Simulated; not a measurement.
Runs of the program on ZrS. The structure is cubic, space group Fm-3m (No. 225). The conventional cell has a = 5.250 Å, b = 5.250 Å, c = 5.250 Å, α = 90.00°, β = 90.00°, γ = 90.00°. Around Zr (site symmetry m-3m) lie 6 S at 2.62 Å. S (site symmetry m-3m) has 6 Zr at 2.62 Å as nearest neighbours.

```csv
task,level,potentials or basis,spin,U,fixed moment (μB),cell,k mesh,cutoff (eV),smearing,other functionals evaluated on the density,start of the occupations,double counting,hubbard projectors,basis error allowed,gap on the mesh (eV),pressure (GPa)
single point,BLYP+D4,"all-electron LAPW, point nuclei","collinear, ferromagnetic start",-,-,as given,9 × 9 × 9,195,gaussian 0.05 eV,"LDA, PBE, PBEsol",-,-,-,0.002 eV/atom,none,-0.6
density of states,r2SCAN+D3(BJ)+U,"all-electron LAPW, scalar-relativistic",off,Zr d U = 2 eV,-,as given,9 × 9 × 9,212,fermi-dirac 0.025 eV,-,auto,fll,ortho-atomic,0.001 eV/atom,none,-1.9
single point,PBE,"all-electron LAPW, scalar-relativistic",off,-,-,as given,6 × 6 × 6,195,fermi-dirac 0.04 eV,-,-,-,-,0.002 eV/atom,none,(a)
band structure,PBE+D3(BJ)+U,"all-electron LAPW, scalar-relativistic",off,Zr d U = 4.5 eV,-,"atoms moved at random, drawn with an rms of 0.02 Å",9 × 9 × 9,214,fermi-dirac 0.05 eV,-,auto,amf,ortho-atomic,0.001 eV/atom,-,-5.1
```

Q: Fill in the values left out.

A: (a) -1.3.

Caveats: pairwise dispersion overbinds metals, which lowers pressure and volume (some runs); U is the effective U less J, on atomic orbitals that reach past the spheres (some runs); U without spin polarisation on a metal has little footing (some runs); the starting moments weren't kept (some runs); the dispersion damping was fitted for another functional or another form of the correction (some runs); the k mesh is thin for a metal, which can move the energy by tens of meV per atom (some runs).

A k mesh can miss the band edges, and the runs leave out spin-orbit coupling on Zr.

A gap of «none» marks a metal or a gap under the smearing width.

Cost: 4 timed runs behind this (inputs of 2 atoms) took 3.5 s to 2.3 min of wall time each, on one thread of Arm Neoverse V1. For example: PBE single point, 3.5 s; BLYP+D4 single point, 15 s; PBE+D3(BJ)+U band structure, 2.3 min. Launch command: `dft run input.yaml --threads 1 --pin off --max-ram 2560MiB --backend cpu --events-out ev --progress --plain --runs-dir out`. Each time covers all that its run computed. The hosts were shared, and the program was a development build.
